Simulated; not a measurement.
**Cs: an alloy series on one sublattice**

Cs, P6_3/mmc, a = 5.487 Å, c = 8.948 Å. This isn't the element's structure at ambient conditions. The program: PBE, PAW, 420 eV, Γ-centred 8×6×6 mesh on 4 atoms, Gaussian smearing 0.10 eV; no spin polarisation. K replaces Cs on a share x of its sites in ordered cells of 4 atoms, relaxed within their symmetry; both ends keep this structure, and each row is the lowest of the orders tried at that x (1 to 2). The mixing energy is per mixed site over the two ends. Neither end has its usual structure, and against the stable forms the mixing energies would lie higher.

| x | mixing energy (meV/site) | V (Å³/atom) |
| --- | --- | --- |
| 0.000 | 0.0 | 116.657 |
| 0.250 | 10.4 | 105.334 |
| 0.500 | 17.0 | 94.016 |
| 0.750 | ? | ? |
| 1.000 | 0.0 | 73.650 |

Q: Fit the regular-solution form ΔH = Ω x(1 − x), and V = the straight line between the end volumes + b x(1 − x), to the other rows and predict the missing row.

A: With w = x(1 − x): x = 0.250, w = 0.1875, ΔH/w = 55, excess volume -0.571; x = 0.500, w = 0.2500, ΔH/w = 68, excess volume -1.137. Least squares through zero (Σ w·y / Σ w²) gives Ω = 63.49 meV and b = -4.009 Å³. At face value a random solution would unmix below Ω/2k_B = 370 K. The orders tried at one x differ by up to 3 meV/site, and taking the lowest tends to put Ω under a random alloy's. At x = 0.750, w = 0.1875: ΔH = 11.9 meV/site and V = 83.650 Å³/atom (computed 83.716). The run gave 12.2 meV/site, so the fit is 0.3 meV/site too low, within the rms miss on the fitted rows (1.3 meV/site): the form describes this series only roughly.

The computed energies at x = 0.250 and 0.750 differ by 1.8 meV/site, though both cells hold the same order with the two species exchanged: a skew, which a form symmetric in x can't hold.

Cost: 6 runs of about 18 core-minutes in all, on Intel Xeon Platinum 8259CL (Skylake/Cascade Lake) (shared hosts).